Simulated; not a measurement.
A plane-wave DFT run (scalar-relativistic PAW potentials unless the input names others): input and command.

```yaml
crystal:
  lattice:
    - [4.5264463626, 0.0, 0.0]
    - [0.0, -4.5264463626, 0.0]
    - [0.0, 0.0, -4.5264463626]
  atoms:
    - { symbol: Zr, position: [0.0, 0.5, 0.5] }
    - { symbol: Zr, position: [0.5, 0.0, 0.5] }
    - { symbol: Zr, position: [0.5, 0.5, 0.0] }
    - { symbol: Zr, position: [0.0, 0.0, 0.0] }
basis:
  ecutwfc: 420
kpoints:
  mp_grid: { grid: [10, 10, 10] }
  KSPACING: 400
hamiltonian:
  xc: pbe
scf:
  occupations: { method: gaussian, width: 0.1 }
  max_iter: 80
output:
  forces: true
  eigenvalues: true
  stress: true
```

```bash
dft run input.yaml --threads 1 --pin off --max-ram 2560MiB --backend cpu --events-out ev --progress --plain --runs-dir out
```

What is wrong with this input?

The program refuses it, because of a keyword of another program (kpoints.KSPACING: not typed → 400). Without that key it is accepted.

Abridged log:
```
Error: YAML parse error: error: line 15 column 3: unknown field `KSPACING`, expected one of mp_grid, list, band_path, initial_grid, further_shifts
  --> <input>:15:3
   |
13 | kpoints:
14 |   mp_grid: { grid: [10, 10, 10] }
15 |   KSPACING: 400
   |   ^ unknown field `KSPACING`, expected one of mp_grid, list, band_path, initial_grid, further_shifts
16 | hamiltonian:
17 |   xc: pbe
   |
```